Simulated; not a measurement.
Free-standing chains of the atoms of CrN, named by their start (strip: triangular double chain, ladder: square double chain); atoms and period are relaxed, and energies count from relaxed bulk CrN (Fm-3m, 8.91 Å³/atom, gap on the mesh 0.00 eV).

Method: DFT PBE, scalar-relativistic, plane waves, PAW.

Cutoff 420 eV, Gaussian smearing of 0.05 eV, energies at zero smearing, symmetry of each start kept, collinear spin where a moment is listed.

```tsv
start	atoms	k mesh	excess energy (eV per host atom)	period (Å)	highest filled level or Fermi level under vacuum (eV)	size of the moment (μB per cell)
linear chain	2	1×1×17	1.612	3.568	4.51	3.00
dimerised chain	2	1×1×17	1.612	3.568	4.51	3.00
zigzag chain	2	1×1×19	1.435	3.231	4.91	3.00
ladder chain	4	1×1×17	0.748	3.677	3.95	5.12
strip chain*	2	1×1×32	1.435	3.229	4.93	3.00
```

Zero in every row: gap on the mesh (eV).

* ends far from its start.

Moments started parallel, and an antiferromagnetic order may lie lower.

Each run keeps its start's symmetry and one magnetic start, so lower states can exist. Rows stand on unlike meshes and boxes, so starts that end alike can differ by a few hundredths of an eV per atom.

Cost: 5 runs of about 14 core-minutes in all, on Arm Neoverse V2 (shared hosts).